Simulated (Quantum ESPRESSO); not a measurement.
Crystal: HfS2.

```
Hf S
1.0
     3.63966    0.00000    0.00000
    -1.81983    3.15204    0.00000
     0.00000    0.00000    6.05556
Hf S
1 2
Cartesian
  0.0000 0.0000 0.0000
  0.0000 2.1014 1.4294
  1.8198 1.0507 4.6262
```

The cell is a database's computed one.

Program: Quantum ESPRESSO 7.5. Alike in all runs: task band structure; cell as given; k mesh 8 × 8 × 5; cutoff (eV) 789; smearing fermi-dirac 0.05 eV.

Q: Order these runs on this cell by their pressure, lowest first.
A. level PBEsol; potentials or basis PseudoDojo 0.4.1 SR PBEsol standard; spin off
B. level LDA; potentials or basis PseudoDojo 0.4.1 SR LDA standard; spin off; form of the LDA correlation PW92
C. level PBE; potentials or basis PseudoDojo 0.4 FR PBE standard; spin SOC, no magnetisation

A: B (-4.6 GPa), A (-1.6 GPa), C (1.7 GPa).

Caveats: this functional lacks dispersion, which binds the layers, so the pressure and a relaxed spacing across them are unreliable (some runs).

Time and hardware: 3 timed runs behind this (inputs of 3 atoms) took 67 s to 6.1 min of wall time each, on one thread of Intel Xeon Platinum 8488C (Sapphire Rapids). The hosts were shared with other jobs, which can slow a run.
